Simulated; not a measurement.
Here is a calculation.

The input input:

```
crystal:
  lattice:
    - [4.1014, 0.0, 0.0]
    - [-2.0507, 3.5519165911, 0.0]
    - [0.0, 0.0, 5.4405]
  atoms:
    - { symbol: Pt, position: [0.0, 0.0, 0.5] }
    - { symbol: Pt, position: [0.0, 0.0, 0.0] }
    - { symbol: Sn, position: [0.6666666667, 0.3333333333, 0.75] }
    - { symbol: Sn, position: [0.3333333333, 0.6666666667, 0.25] }
hamiltonian:
  xc: hf
  pseudopotentials: { kind: paw }
kpoints:
  mp_grid: { grid: [4, 4, 3] }
scf:
  occupations: { method: fermi_dirac, width: 0.05 }
output:
  forces: true
  stress: true
  eigenvalues: true
```

(1) What does it give for the pressure?

(2) Estimate the band gap on the k mesh.

Results:

(1) 7.9 GPa.

(2) none (metal or under the smearing width).

Caveat: the k mesh is coarse (spacing up to 0.44 Å⁻¹), so the values aren't converged, least of all with exact exchange; the PAW data sets come from PBE, with cores solved anew for the run's functional, which leaves a small shift of forces and pressure; the thresholds are loose for stress.

Timing: a run of the HF single point behind this (4 atoms in its input) took 85 s of wall time on 2 threads of Intel Xeon at 2.5 GHz (Skylake/Cascade Lake), with a peak memory of 1.1 GiB. The host was shared, so the time is rough. The program was a development build.
